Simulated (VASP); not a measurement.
# Ga2AsP: single point with PBEsol

Ga2AsP:

```
As Ga P
1.0
     1.96511    1.13456    6.41726
    -1.96511    1.13456    6.41726
     0.00000   -2.26911    6.41726
As Ga P
1 2 1
Direct
  0.87507 0.87507 0.87507
  0.49751 0.49751 0.49751
  0.00244 0.00244 0.00244
  0.37498 0.37498 0.37498
```

The cell comes from a database or a generator and needn't be the stable form of this composition.

```yaml
Program: VASP 6.6.1
Task: single point
Functional: PBEsol
Potentials_or_basis: VASP PAW PBE potentials, release 64 (As, Ga_d, P)
Cutoff: 900 eV
k_mesh: 14 × 14 × 14
Occupations: gaussian, width 0.05 eV
Spin: no spin polarisation
Further_INCAR_settings: ADDGRID = False; ALGO = Normal; EDIFF = 1e-08
```

The pressure is -0.3 GPa and the largest force is 0.031 eV/Å. The band gap on the k mesh is 0.93 eV, direct.

Forces in eV/Å, atoms in the order of the input:
```
As   0.000  0.000  0.025
Ga   0.000  0.000 -0.031
Ga   0.000  0.000  0.024
P    0.000  0.000 -0.018
```

Stress tensor (GPa, compression positive):
```
-0.35  0.00  0.00
 0.00 -0.35  0.00
 0.00  0.00 -0.27
```

Levels at points of the mesh, in eV from the valence-band top:
```csv
k point,band 16,band 17,band 18,band 19,band 20,band 21
"(0.00, 0.00, 0.00)",-0.10,0.00,0.00,0.93,1.19,3.62
"(0.50, 0.00, 0.00)",-3.29,-2.36,-1.91,1.93,2.38,4.64
"(0.50, 0.50, 0.00)",-2.79,-1.22,-1.18,1.11,1.34,1.60
"(0.50, 0.50, 0.50)",-1.06,-0.46,-0.46,1.40,1.86,4.29
```

It took 38 min on 1 thread of Intel(R) Xeon(R) 6975P-C (Granite Rapids), with other jobs on the host, peak memory 1.6 GiB.

Caveat: the PAW data sets were made with another functional, which shifts forces and pressure a little. Expect the measured gap to be larger: semilocal functionals such as PBEsol lack the derivative discontinuity.
